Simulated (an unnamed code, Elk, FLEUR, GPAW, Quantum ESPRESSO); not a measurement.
## Fitting the PBEsol energy curve of Sn

```cif
data_structure
_symmetry_space_group_name_H-M 'P 1'
_symmetry_Int_Tables_number 1
_cell_length_a 3.2816
_cell_length_b 3.2816
_cell_length_c 3.2816
_cell_angle_alpha 109.471
_cell_angle_beta 109.471
_cell_angle_gamma 109.471
_cell_volume 27.20
loop_
_atom_site_label
_atom_site_type_symbol
_atom_site_fract_x
_atom_site_fract_y
_atom_site_fract_z
_atom_site_occupancy
Sn1 Sn 0.00000 0.00000 0.00000 1
```

This isn't the form of Sn at room conditions, which is tetragonal (white tin).

The cell was scaled at fixed shape and fractions and run with Quantum ESPRESSO, GBRV 1.5 PBEsol, cutoff 925 eV; PBEsol, k mesh 10 × 10 × 10 on the cell of 1 atom, fermi-dirac occupations of 0.05 eV, no spin polarisation, no spin-orbit coupling. Energies are those that the program minimises, any entropy of the smearing included. For a metal such a mesh isn't converged to the digits shown.

```tsv
V (Å³/atom)	energy over the lowest row (meV/atom)
25.5727	0.86
26.1168	0.00
26.6609	2.82
27.2050	?
27.7491	17.64
28.2932	28.97
28.8373	42.61
```

Q: Fit the third-order Birch-Murnaghan form, give V0, B0 and B′, and predict the energy left open.

A: With y = (V0/V)^(2/3), E = E0 + (9 V0 B0/16) [(y - 1)³ B′ + (y - 1)² (6 - 4y)]. Least squares through the rows shown give V0 = 25.9615 Å³/atom, E0 = -0.13 meV, B0 = 52.43 GPa (1 eV/Å³ = 160.218 GPa) and B′ = 4.68, with a largest miss of 0.02 meV. At V = 27.2050 the form with these constants gives 8.79 meV; the run gave 8.82 meV an atom. Other set-ups at this level, from all their volumes (Å³/atom, GPa): Elk, all-electron APW+lo, large basis: V0 25.978, B0 52.42; FLEUR, all-electron, FLAPW: V0 25.995, B0 52.79; GPAW, PAW data sets generated for this functional: V0 25.857, B0 53.3; the unnamed code, all-electron LAPW, scalar-relativistic: V0 25.976, B0 52.88.

Wall time of the runs, where recorded: PBEsol equation of state in the unnamed code, 15 s on one thread. The hosts were shared with other jobs. The unnamed code was a development build. Quantum ESPRESSO was version 7.5.
